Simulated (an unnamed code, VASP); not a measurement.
# Cross-check of GaAs between VASP and the unnamed code

One calculation is typed for both programs; each brings its own data sets and cutoff. How far apart do they land? The cell is a member of a volume series, scaled by 0.97 from a relaxed one, so a pressure remains.

Calculated with the unnamed code; plane waves, with VASP 6.6.1 beside it; single point at LDA and single point at r2SCAN.

### 1. The starting structure

It takes space group F-43m (No. 216, cubic). The conventional cell has a = 5.554 Å, b = 5.554 Å, c = 5.554 Å, α = 90.00°, β = 90.00°, γ = 90.00°. Nearest to As lie 4 Ga at 2.40 Å. Nearest to Ga lie 4 As at 2.40 Å. Farther neighbours are not listed.

### 2. VASP: single point, LDA, volume scaled by 0.97

A single point gives forces, pressure and levels at one fixed geometry, so differences don't come from the geometry; what else differs is listed under the comparison.

Lines of VASP's logs that name or quote its potential files are left out.

The input asks for a relaxation, which ended at its first step since no free force or stress exceeded the threshold; so it serves as a single point.

INCAR

```
SYSTEM = GaAs
PREC = Accurate
ENCUT = 500
EDIFF = 1E-07
NELM = 100
ISMEAR = 0
SIGMA = 0.03
LREAL = .FALSE.
ALGO = Normal
GGA = CA
NBANDS = 15
LORBIT = 11
LWAVE = .FALSE.
LCHARG = .FALSE.
KPAR = 4
IBRION = 2
NSW = 50
ISIF = 4
EDIFFG = -0.002
```

POSCAR

```
GaAs
1.0
    0.0000000000      2.7767911853      2.7767911853
    2.7767911853      0.0000000000      2.7767911853
    2.7767911853      2.7767911853      0.0000000000
As Ga
1 1
Direct
    0.7500000000      0.7500000000      0.7500000000
    0.0000000000      0.0000000000      0.0000000000
```

KPOINTS

```
Automatic mesh
0
Gamma
6 6 6
0 0 0
```

The projector-augmented-wave data sets are As and Ga_d (LDA family, release 64).

On the command line:

```
> mpirun -np 4 vasp_std
```

Numbers of over 12 decimals in the logs are rounded to 6 here.

Log:

```text
[banner, memory and clock lines left out]
running    4 mpi-ranks, on    1 nodes
 distrk:  each k-point on    1 cores,    4 groups
 distr:  one band on    1 cores,    1 groups

 POSCAR found type information on POSCAR AsGa
 POSCAR found :  2 types and       2 ions
 LDA part: xc-table for (Slater(with rela. corr.)+CA(PZ))
 , standard interpolation
 POSCAR, INCAR and KPOINTS ok, starting setup
 FFT: planning ... GRIDC
 FFT: planning ... GRID_SOFT
 FFT: planning ... GRID
 WAVECAR not read
 entering main loop
       N       E                     dE             d eps       ncg     rms          rms(c)
DAV:   1     0.782677445832E+02    0.78268E+02   -0.88117E+03   495   0.168E+03
DAV:   2    -0.356972994935E+01   -0.81837E+02   -0.78678E+02   529   0.304E+02
DAV:   3    -0.976247725620E+01   -0.61927E+01   -0.61710E+01   592   0.684E+01
DAV:   4    -0.985544002951E+01   -0.92963E-01   -0.92932E-01   592   0.930E+00
DAV:   5    -0.985684333166E+01   -0.14033E-02   -0.14033E-02   600   0.103E+00    0.318E+00
DAV:   6    -0.965519055458E+01    0.20165E+00   -0.23555E-01   748   0.923E+00    0.187E+00
DAV:   7    -0.960825066235E+01    0.46940E-01   -0.74062E-02   687   0.217E+00    0.530E-01
DAV:   8    -0.960507170831E+01    0.31790E-02   -0.98711E-03   571   0.116E+00    0.121E-01
DAV:   9    -0.960503444373E+01    0.37265E-04   -0.75120E-04   635   0.341E-01    0.416E-02
DAV:  10    -0.960503893551E+01   -0.44918E-05   -0.45069E-05   705   0.797E-02    0.220E-02
DAV:  11    -0.960504392438E+01   -0.49889E-05   -0.73082E-06   586   0.426E-02    0.293E-03
DAV:  12    -0.960504379116E+01    0.13322E-06   -0.56226E-07   630   0.115E-02    0.216E-03
DAV:  13    -0.960504379228E+01   -0.11250E-08   -0.72760E-08   429   0.246E-03
   1 F= -.96050438E+01 E0= -.96050438E+01  d E =-.960504E+01
 curvature:   0.00 expect dE= 0.000E+00 dE for cont linesearch  0.000E+00
 trial: gam= 0.00000 g(F)=  0.305E-46 g(S)=  0.290E-32 ort = 0.000E+00 (trialstep = 0.100E+01)
 search vector abs. value=  0.100E-09
 reached required accuracy - stopping structural energy minimisation
```

Hardware: 4 MPI ranks of Intel Xeon 6975P-C (Granite Rapids), shared host.

From OUTCAR (step 2):

```text
ion  position               nearest neighbor table
   1  0.750  0.750  0.750-   2 2.40   2 2.40   2 2.40   2 2.40
   2  0.000  0.000  0.000-   1 2.40   1 2.40   1 2.40   1 2.40

  LATTYP: Found a face centered cubic cell.
 ALAT       =     5.5535823706

 Subroutine GETGRP returns: Found 24 space group operations
 (whereof 24 operations were pure point group operations)

The static configuration has the point symmetry T_d .

 Found     16 irreducible k-points:

   k-points           NKPTS =     16   k-points in BZ     NKDIM =     16   number of bands    NBANDS=     15

   dimension x,y,z NGX =    30 NGY =   30 NGZ =   30
   dimension x,y,z NGXF=    60 NGYF=   60 NGZF=   60

   ENCUT  =  500.0 eV  36.75 Ry    6.06 a.u.   7.16  7.16  7.16*2*pi/ulx,y,z

   NELECT =      18.0000    total number of electrons

 k-points in reciprocal lattice and weights: Automatic mesh
   0.00000000  0.00000000  0.00000000       0.005
   0.16666667  0.00000000  0.00000000       0.037
   0.33333333  0.00000000  0.00000000       0.037
   0.50000000  0.00000000  0.00000000       0.019
   0.16666667  0.16666667  0.00000000       0.028
   0.33333333  0.16666667  0.00000000       0.111
   0.50000000  0.16666667  0.00000000       0.111
  -0.33333333  0.16666667  0.00000000       0.111
  -0.16666667  0.16666667  0.00000000       0.056
[...]
-0.33333333  0.33333333  0.16666667       0.111
  -0.33333333  0.50000000  0.16666667       0.056

 average (electrostatic) potential at core
       1 -53.2909       2 -67.0805

 E-fermi :   4.5136

 k-point     1 :       0.0000    0.0000    0.0000
  band No.  band energies     occupation
    ...
      5     -10.6184      2.00000
      6      -8.8261      2.00000
      7       4.3376      2.00000
      8       4.3376      2.00000
      9       4.3376      2.00000
     10       5.0755      0.00000
     11       8.0151      0.00000
     12       8.0151      0.00000
     13       8.0151      0.00000
     14      11.8467      0.00000
    ...

 k-point     2 :       0.1667    0.0000    0.0000
  band No.  band energies     occupation
    ...
      5     -10.6186      2.00000
      6      -8.4799      2.00000
      7       1.5450      2.00000
      8       3.9205      2.00000
      9       3.9205      2.00000
     10       6.0609      0.00000
     11       8.5998      0.00000
     12       8.5998      0.00000
     13       9.0874      0.00000
     14      13.2505      0.00000
    ...

 k-point     3 :       0.3333    0.0000    0.0000
  band No.  band energies     occupation
    ...
      5     -10.6165      2.00000
      6      -7.5796      2.00000
      7      -1.2936      2.00000
      8       3.3341      2.00000
      9       3.3341      2.00000
     10       5.5750      0.00000
     11       9.0111      0.00000
     12       9.0111      0.00000
     13      11.6780      0.00000
     14      13.0488      0.00000
    ...

  Total        0.6533478      0.6533478      0.6533478      0.0000000      0.0000000     -0.0000000
  in kB       24.4453005     24.4453005     24.4453005      0.0000000      0.0000000     -0.0000000
  external PRESSURE =      24.4453005 kB  Pullay stress =       0.0000000 kB

  energy-cutoff  :      500.00
  volume of cell :       42.82
      direct lattice vectors                 reciprocal lattice vectors
     0.000000000  2.776791185  2.776791185    -0.180063954  0.180063954  0.180063954
     2.776791185  0.000000000  2.776791185     0.180063954 -0.180063954  0.180063954
     2.776791185  2.776791185  0.000000000     0.180063954  0.180063954 -0.180063954

 POSITION                                       TOTAL-FORCE (eV/Angst)
 -----------------------------------------------------------------------------------
      4.16519      4.16519      4.16519        -0.000000     -0.000000     -0.000000
      0.00000      0.00000      0.00000         0.000000      0.000000      0.000000
 -----------------------------------------------------------------------------------
    total drift:                                0.000000      0.000000      0.000000

  FREE ENERGIE OF THE ION-ELECTRON SYSTEM (eV)
  ---------------------------------------------------
  free  energy   TOTEN  =        -9.6050437923 eV

  energy  without entropy=       -9.6050437923  energy(sigma->0) =       -9.60504379

 reached required accuracy - stopping structural energy minimisation

 total charge
# of ion       s       p       d       tot
------------------------------------------
    1        1.210   1.641   0.035   2.885
    2        0.891   0.864  10.004  11.759
--------------------------------------------------
tot          2.101   2.505  10.039  14.644

[... 3 further parts left out ...]
```

CONTCAR:

```
GaAs
   1.00000000000000
     0.0000000000000000    2.7767911853000000    2.7767911853000000
     2.7767911853000000    0.0000000000000000    2.7767911853000000
     2.7767911853000000    2.7767911853000000    0.0000000000000000
  As              Ga
     1     1
Direct
     0.7500000000000000    0.7500000000000000    0.7500000000000000
     0.0000000000000000    0.0000000000000000    0.0000000000000000
```

### 3. The unnamed code: single point, LDA, volume scaled by 0.97

The unnamed code runs on its default PAW (the set named soft_2) files.

The same cell, functional (in two slightly different forms), mesh and smearing now go to the unnamed code, which takes its cutoff from its data sets.

input.yaml

```yaml
crystal:
  lattice:
    - [0.0, 2.77679119, 2.77679119]
    - [2.77679119, 0.0, 2.77679119]
    - [2.77679119, 2.77679119, 0.0]
  atoms:
    - { symbol: As, position: [0.75, 0.75, 0.75] }
    - { symbol: Ga, position: [0.0, 0.0, 0.0] }
hamiltonian:
  xc: lda
  pseudopotentials: { kind: paw }
kpoints:
  mp_grid: { grid: [6, 6, 6] }
scf:
  occupations: { method: gaussian, width: 0.03 }
  n_extra_bands: 4
output:
  forces: true
  stress: true
  eigenvalues: true
  write_density: true
  write_potential: true
  elf: true
  volumetric_format: npy
```

On the command line:

```
> dft run input.yaml --threads 2 --pin off --max-ram 4608MiB --backend cpu --events-out ev --progress --plain --runs-dir out
```

Log:

```text
scf.n_extra_bands = 4 over 14 filled bands (N_el = 28.0): the run solves 18 bands
Engine: dft, aarch64-unknown-linux-gnu
Pseudopotentials: kind: paw
Pseudopotential: As, paw, valence charge 15, recommended cutoff 420 eV (normal), As.paw
Pseudopotential: Ga, paw, valence charge 13, recommended cutoff 420 eV (normal), Ga.paw
Functional definition: SPW92
  exchange = slater_x
  correlation = pw_c
Crystal: 2 atoms, lattice volume = 42.821 Å³
Basis set: ecut = 420 eV, 869 PW (Γ)
Bands: 18, of which v1, the nominal top of the filled ones, is band 14 counted from 1 (13 counted from 0)
Symmetry: 24 space group operations
Space group: F-43m (ITA 216), of the structure as read, at distance tolerance 3.5e-5 Å
k-points: 16 of 216 (time reversal used)
Non-local potential: As, projectors of the file, l = 0: 2, l = 1: 2, l = 2: 3, l = 3: 1
Non-local potential: Ga, projectors of the file, l = 0: 2, l = 1: 2, l = 2: 3, l = 3: 1
PAW form: soft (Blöchl's): semilocal exchange-correlation on the pseudo side does not see the compensation charge
PAW frozen core: As, regenerated for the run's functional, and the local potential with it (the file was generated under x = pbe(κ = 0.804, μ = 0.219515), c = pbe(β = 0.066725))
PAW frozen core: Ga, regenerated for the run's functional, and the local potential with it (the file was generated under x = pbe(κ = 0.804, μ = 0.219515), c = pbe(β = 0.066725))
PAW one-centre angular grid: As, 590 points (default); XC on 64 Gauss nodes
PAW one-centre angular grid: Ga, 590 points (default); XC on 64 Gauss nodes
Initial density: superposition of atomic densities (neutral atoms: chi_scale 0, normalization atom), corrected by the library's trained network
Initial wavefunctions: pseudopotential atomic-orbital guess
Functional: x = slater, c = lda
SCF iter   1: F=—  HF=-8481.265356 eV  |F-HF|=—  |Δ(HF+E_count)|=         —  Δρ=4.69e-3  dr2=5.14e-3  ethr=1.77e-3  ⟨swp⟩=5.8  Hψ=1358  notcnv=0
preconditioner: auto → none  [insulator: Δε(μ)=0.666 eV  Ē_g=15.731 eV  σ=0.030 eV  W_gap=1.00  n_scr=14 (ndim 8)  ℏωp=24.1 eV  f_vac=0.071  D(μ)=0.00/eV (n_scr^D=0)  ε∞_Penn≈3.3]
SCF iter   2: F=—  HF=-8481.263064 eV  |F-HF|=—  |Δ(HF+E_count)|=   2.29e-3  Δρ=2.29e-3  dr2=7.94e-4  ethr=1.83e-5  ⟨swp⟩=2.9  Hψ=689  notcnv=0
SCF iter   3: F=—  HF=-8481.263010 eV  |F-HF|=—  |Δ(HF+E_count)|=   5.44e-5  Δρ=5.54e-4  dr2=1.20e-4  ethr=2.84e-6  ⟨swp⟩=2.1  Hψ=412  notcnv=0
SCF iter   4: F=—  HF=-8481.262958 eV  |F-HF|=—  |Δ(HF+E_count)|=   5.12e-5  Δρ=2.21e-4  dr2=1.00e-5  ethr=4.28e-7  ⟨swp⟩=2.0  Hψ=432  notcnv=0
SCF iter   5: F=—  HF=-8481.262954 eV  |F-HF|=—  |Δ(HF+E_count)|=   4.11e-6  Δρ=1.53e-5  dr2=1.33e-7  ethr=3.58e-8  ⟨swp⟩=2.0  Hψ=408  notcnv=0
SCF iter   6: F=-8481.262954 eV  HF=-8481.262954 eV  |F-HF|=2.49e-9  |Δ(HF+E_count)|=   8.69e-9  Δρ=3.86e-6  dr2=3.36e-9  ethr=3.57e-10  ⟨swp⟩=8.6  Hψ=1834  notcnv=0
SCF 1 converged in 6 iterations: F = -8481.262954 eV  dr2 = 3.36e-9
  greatest PAW one-centre occupation: 0.999 electrons in one spin orbital (limit 2), on the As atom at site 0 (counted from 0), in its partial waves of l = 2
SCF converged after 6 iterations
Free energy (F): -8481.262954 eV
Harris-Foulkes:  -8481.262954 eV  (|F-HF|=2.49e-9)
Internal energy: -8481.262954 eV  (E = F + TS)
E sigma→0 (E₀):  -8481.262954 eV
Fermi energy:    8.971637 eV
--- Per-component energies (eV) ---
  E_band       = -305.787986
  E_kinetic    = 221.797273
  E_local      = -3848.728093  (includes V_loc(G=0)·N_el)
  E_nonlocal   = -238.467762
  E_hartree    = 1943.148618
  E_xc         = -148.720553
  E_vxc        = -139.430678  (∫ρ·V_xc dr)
  E_paw        = -3666.716729  (= ΣΔE_a)
  E_vpaw       = -187.259263  (= ΣTr[D̂ρ^β])
  E_aug_tail   = -0.000114  (compensation charges beyond the density's cutoff)
  E_ewald      = -2747.379303
  E_core_change = 3.803710  (= ΣΔE_core)
  E_smearing   = -0.000000  (= −TS)
  E_closure    = -0.000000  (closes the sum)
  Σ components = -8481.262954   (vs F -8481.262954, Δ=0.00e0)
--- Forces (eV/Å), atoms counted from 1 ---
  atom   1  As     0.00000000    -0.00000000    -0.00000000
  atom   2  Ga    -0.00000000     0.00000000     0.00000000
  max |Σ_I F_I| component: 2.20e-16 eV/Å
--- Stress (GPa, compression-positive) ---
        2.081637      -0.000000      -0.000000
        0.000000       2.081637       0.000000
       -0.000000       0.000000       2.081637
  P = ⅓ Tr σ = 2.0816 GPa (20.816 kbar)
--- Band table (eV; the first three rows and the last of 16) ---
  k-point 0: bands = [... 10 lower, -4.5538, 8.6274, 8.6274, 8.6274, 9.3145, 12.3203, 12.3203, 12.3203]
  k-point 1: bands = [... 10 lower, -4.2076, 5.8244, 8.2119, 8.2119, 10.3286, 12.9037, 12.9037, 13.3734]
  k-point 2: bands = [... 10 lower, -3.3097, 2.9939, 7.6269, 7.6269, 9.8478, 13.3163, 13.3163, 15.9636]
  k-point 15: bands = [... 10 lower, -1.7643, 1.6435, 5.0170, 5.1565, 11.7987, 12.0781, 15.8550, 16.1480]
```

It took 1.1 s on 2 threads of Arm Neoverse V1, shared host; peak memory 0.3 GiB; 2 s of CPU time.

The run ends at a pressure of 2.08 GPa.

### 4. Differences

Known differences besides the potentials themselves: the two LDA forms differ slightly; the data sets hold 28 valence electrons in the unnamed code (default PAW (the set named soft_2) files) and 18 in VASP; the cutoff is 420 eV in the unnamed code and 500 eV in VASP; VASP's log shows a relativistic correction to its local exchange, the unnamed code's none. Total energies have different zeros and are not compared.

Compared:

| quantity | unnamed code | VASP | difference |
| --- | --- | --- | --- |
| pressure (GPa) | 2.08 | 2.44 | -0.36 |
| gap on the k mesh (eV) | 0.687 | 0.738 | -0.051 |

A gap on the mesh is an upper bound, since the band edges may lie between its points.

### 5. What the set-up changes

Further runs change the set-up of one program: the unnamed code's method, potentials or start, or VASP's data sets, cutoff or form of LDA. The table gives the unnamed code less VASP for each quantity, since a change that brings one quantity closer may part another.

| run | pressure (GPa) | gap on the k mesh (eV) |
| --- | --- | --- |
| as above | -0.36 | -0.051 |
| unnamed code's all-electron LAPW method | -0.33 | -0.053 |

The further unnamed-code run took 6.8 s on 2 threads of Arm Neoverse V1, shared host.

### 6. The unnamed code: single point, LDA, volume scaled by 1.03

With cell and atoms fixed, the geometry can't cause a difference; cores, projectors, grids and the points listed under the comparison can. The cell compared in this pair holds 45.47 Å³, against 42.82 Å³ for the pair before.

The cell is a member of a volume series, scaled by 1.03 from a relaxed one, so a pressure remains.

input.yaml, the sections that differ from step 3:

```yaml
crystal:
  lattice:
    - [0.0, 2.83290309, 2.83290309]
    - [2.83290309, 0.0, 2.83290309]
    - [2.83290309, 2.83290309, 0.0]
  atoms:
    - { symbol: As, position: [0.75, 0.75, 0.75] }
    - { symbol: Ga, position: [0.0, 0.0, 0.0] }
output:
  forces: true
  stress: true
  eigenvalues: true
# hamiltonian, kpoints, scf: as in step 3
```

Log:

```text
[...]
Crystal: 2 atoms, lattice volume = 45.470 Å³
Basis set: ecut = 420 eV, 893 PW (Γ)
Bands: 18, of which v1, the nominal top of the filled ones, is band 14 counted from 1 (13 counted from 0)
Symmetry: 24 space group operations
[...]
k-points: 16 of 216 (time reversal used)
[...]
--- Band table (eV; the first three rows and the last of 16) ---
  k-point 0: bands = [... 10 lower, -4.9453, 7.7931, 7.7931, 7.7931, 8.0253, 11.4701, 11.4701, 11.4701]
  k-point 1: bands = [... 10 lower, -4.6291, 5.0091, 7.4139, 7.4139, 9.2471, 12.0131, 12.0131, 12.3412]
  k-point 2: bands = [... 10 lower, -3.8131, 2.3752, 6.8710, 6.8710, 8.8338, 12.4343, 12.4343, 14.8471]
  k-point 15: bands = [... 10 lower, -2.4382, 1.0761, 4.4552, 4.5963, 10.9632, 11.1413, 14.7724, 15.0817]
[key lines of the parts left out:]
SCF converged after 6 iterations
Free energy (F): -8481.258706 eV
Fermi energy:    7.911282 eV
P = ⅓ Tr σ = -2.3436 GPa (-23.436 kbar)
```

It took 0.85 s on 2 threads; peak memory 0.29 GiB.

For the pressure, step 4 gave 2.08 GPa; this run, with cell volume +6.2 %, gives -2.34 GPa.

### 7. VASP: single point, LDA, volume scaled by 1.03

The same cell, functional (in two slightly different forms), mesh and smearing now go to VASP, with its own data sets and cutoff.

The input asks for a relaxation, which ended at its first step since no free force or stress exceeded the threshold; so it serves as a single point.

INCAR is that of step 2.

POSCAR

```
GaAs
1.0
    0.0000000000      2.8329030948      2.8329030948
    2.8329030948      0.0000000000      2.8329030948
    2.8329030948      2.8329030948      0.0000000000
As Ga
1 1
Direct
    0.7500000000      0.7500000000      0.7500000000
    0.0000000000      0.0000000000      0.0000000000
```

KPOINTS is that of step 2.

On the command line:

```
> mpirun -np 4 vasp_std
```

Log:

```text
[... set-up lines as in an earlier step ...]
 entering main loop
       N       E                     dE             d eps       ncg     rms          rms(c)
DAV:   1     0.810240118436E+02    0.81024E+02   -0.90552E+03   488   0.162E+03
DAV:   2    -0.335860515163E+01   -0.84383E+02   -0.80411E+02   529   0.307E+02
DAV:   3    -0.972833581129E+01   -0.63697E+01   -0.63488E+01   557   0.676E+01
DAV:   4    -0.983473314273E+01   -0.10640E+00   -0.10637E+00   599   0.989E+00
[...]
DAV:  11    -0.960622261284E+01   -0.52256E-05   -0.70182E-06   557   0.424E-02    0.222E-03
DAV:  12    -0.960622249969E+01    0.11315E-06   -0.48948E-07   599   0.102E-02    0.182E-03
DAV:  13    -0.960622250170E+01   -0.20173E-08   -0.74887E-08   401   0.224E-03
   1 F= -.96062225E+01 E0= -.96062225E+01  d E =-.960622E+01
[...]
reached required accuracy - stopping structural energy minimisation
```

OUTCAR, selected parts (step 7):

```text
  Total       -0.5876712     -0.5876712     -0.5876712     -0.0000000      0.0000000     -0.0000000
  in kB      -20.7071254    -20.7071254    -20.7071254     -0.0000000      0.0000000     -0.0000000
  external PRESSURE =     -20.7071254 kB  Pullay stress =       0.0000000 kB

 POSITION                                       TOTAL-FORCE (eV/Angst)
 -----------------------------------------------------------------------------------
      4.24935      4.24935      4.24935        -0.000000      0.000000     -0.000000
      0.00000      0.00000      0.00000         0.000000     -0.000000      0.000000
 -----------------------------------------------------------------------------------
    total drift:                                0.000000      0.000000      0.000000

  FREE ENERGIE OF THE ION-ELECTRON SYSTEM (eV)
  ---------------------------------------------------
  free  energy   TOTEN  =        -9.6062225017 eV

  energy  without entropy=       -9.6062225017  energy(sigma->0) =       -9.60622250

[... 2 parts as in an earlier step ...]

[... 2 further parts left out ...]
[key lines of the parts left out:]
E-fermi :   3.9082
```

### 8. Comparison

Both answers:

| quantity | unnamed code | VASP | difference |
| --- | --- | --- | --- |
| pressure (GPa) | -2.34 | -2.07 | -0.27 |
| gap on the k mesh (eV) | 0.232 | 0.280 | -0.048 |

A gap on the mesh is an upper bound, since the band edges may lie between its points.

### 9. Further runs

Further runs change the set-up of one program: the unnamed code's method, potentials or start, or VASP's data sets, cutoff or form of LDA. The table gives the unnamed code less VASP for each quantity, since a change that brings one quantity closer may part another.

| run | pressure (GPa) | gap on the k mesh (eV) |
| --- | --- | --- |
| as above | -0.27 | -0.048 |
| unnamed code's all-electron LAPW method | -0.25 | -0.050 |

The further unnamed-code run took 6.6 s on 2 threads of Arm Neoverse V1, shared host.

(Continued in part 2 of 2.)

[Lines on the potential files, build, host, timing and source positions are cut from VASP's logs without a mark.]

[Logs are printed without paths, hosts, clocks, repeated set-up lines and the standing remarks that a program may print on its own settings, such as how far it seeks lower states.]

[Hosts, paths, dates, database ids (printed as entryN), source tags and the programs' standing remarks are cut or masked in the printed files.]
